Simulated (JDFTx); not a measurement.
TiBr2:

```xyz
3
Lattice="3.6290 0.0000 0.0000 -1.8145 3.1428 0.0000 0.0000 0.0000 6.4920" Properties=species:S:1:pos:R:3 pbc="T T T"
Br    1.8145    1.0476    4.8690
Br    0.0000    2.0952    1.6230
Ti    0.0000    0.0000    0.0000
```

```yaml
Program: JDFTx 1.7.0 (patched build)
Task: single point
Functional: PBEsol
Potentials_or_basis: PseudoDojo-SR-PBEsol-0.4.1-standard with smoothed tails
Cutoff: 1143 eV
Density_cutoff: 9143 eV
k_mesh: 8 × 8 × 4
Occupations: fermi-dirac, width 0.05 eV
Spin: no spin polarisation
```

On this cell: pressure -4.1 GPa; largest force 0.337 eV/Å; band gap on the k mesh none (metal or under the smearing width).

The same run follows on a disturbed copy (atoms moved at random, drawn with an rms of 0.05 Å):

```
CELL_PARAMETERS angstrom
3.62900 0.00000 0.00000
-1.81450 3.14281 0.00000
0.00000 0.00000 6.49200
ATOMIC_POSITIONS crystal
Br 0.68035 0.33702 0.74900
Br 0.32742 0.64775 0.25329
Ti 0.00309 0.99564 0.99782
```

Q: What changes?

A: The energy (extrapolated to zero smearing) moves by +6.2 meV/atom; pressure -4.5 GPa; largest force 0.541 eV/Å; band gap on the k mesh none (metal or under the smearing width).

Forces on the atoms (eV/Å):
```
Br  -0.082 -0.098  0.318
Br   0.023  0.155 -0.518
Ti   0.060 -0.057  0.200
```

Stress tensor (GPa, compression positive):
```
-5.79 -0.16  0.35
-0.16 -5.06  0.85
 0.35  0.85 -2.50
```

Caveats: the cell's inner coordinates are idealised or old, which leaves forces on the atoms; semilocal functionals often make such compounds metallic where correlation or magnetic order opens a gap, which also shifts bond lengths; this functional lacks dispersion, which binds the layers, so the pressure and a relaxed spacing across them are unreliable (some runs).

Run times: of two timed runs behind this (PBEsol single point; inputs of 3 atoms), the shorter took 4.2 min of wall time and the longer 15 min, on one thread of Intel Xeon at 2.7 GHz. Launch command: `jdftx -c 1 -i TiBr2.in -o TiBr2.out`. The hosts were shared with other jobs, which can slow a run.
